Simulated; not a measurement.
Theory: DFT, PBE, all-electron PAW with datasets made for the crystal, scalar-relativistic.

Fixed geometries (conventional cell, sites, source; prototypes and MP cells may be hypothetical) and settings:

RbYS2: R-3m, a = 4.04 Å, b = 4.04 Å, c = 22.83 Å, α = 90.00°, β = 90.00°, γ = 120.00°; Rb 3a (0.000 0.000 0.000), Y 3b (0.333 0.667 0.167), S 6c (0.000 0.000 0.231); COD 2105804, measured; 8×8×8 k mesh, smearing 0.01 eV, no spin
RbLaS2: R-3m, a = 4.30 Å, b = 4.30 Å, c = 22.93 Å, α = 90.00°, β = 90.00°, γ = 120.00°; Rb 3a (0.000 0.000 0.000), La 3b (0.667 0.333 0.833), S 6c (0.333 0.667 0.900); COD 4030785, measured; 7×7×7 k mesh, smearing 0.03 eV, no spin
RbLuSe2: R-3m, a = 4.13 Å, b = 4.13 Å, c = 23.61 Å, α = 90.00°, β = 90.00°, γ = 120.00°; Rb 3a (0.000 0.000 0.000), Lu 3b (0.333 0.667 0.167), Se 6c (0.000 0.000 0.232); COD 4318778, measured; 7×7×7 k mesh, smearing 0.03 eV, no spin
RbLuS2: R-3m, a = 3.99 Å, b = 3.99 Å, c = 22.84 Å, α = 90.00°, β = 90.00°, γ = 120.00°; Rb 3a (0.000 0.000 0.000), Lu 3b (0.667 0.333 0.833), S 6c (0.333 0.667 0.897); COD 4030790, measured; 9×9×9 k mesh, smearing 0.01 eV, no spin
RbScS2: R-3m, a = 3.83 Å, b = 3.83 Å, c = 22.66 Å, α = 90.00°, β = 90.00°, γ = 120.00°; Rb 3a (0.000 0.000 0.000), Sc 3b (0.333 0.667 0.167), S 6c (0.000 0.000 0.228); COD 2020008, measured; 9×9×9 k mesh, smearing 0.01 eV, no spin

Small gradients in metals are mesh-sensitive.

Spin–orbit coupling is left out, though it moves levels of the heavy atoms by tenths of an eV or more.

The table gives Vzz at Rb.

| compound | Vzz | site symmetry |
| --- | --- | --- |
| RbYS2 (R-3m) | -6.48×10²¹ V/m² | -3m |
| RbLaS2 (R-3m) | -4.44×10²¹ V/m² | -3m |
| RbLuSe2 (R-3m) | ? | -3m |
| RbLuS2 (R-3m) | -6.97×10²¹ V/m² | -3m |
| RbScS2 (R-3m) | ? | -3m |

(1) What belongs in the row "RbLuSe2 (R-3m)", column "Vzz"?

(2) What belongs in the row "RbScS2 (R-3m)", column "Vzz"?

Answers

(1) -5.61×10²¹ V/m².

(2) -8.62×10²¹ V/m².

Run times: 5 timed runs behind this (inputs of 4 atoms) took 25 to 79 s of wall time each (median 43 s), on one thread of Arm Neoverse V1 (where recorded). Launch command of the longest: `dft run input.yaml --threads 1 --pin off --max-ram 3072MiB --backend cpu --events-out ev --progress --plain --runs-dir out`. Some hosts were shared, so the times are rough. The program was a development build.
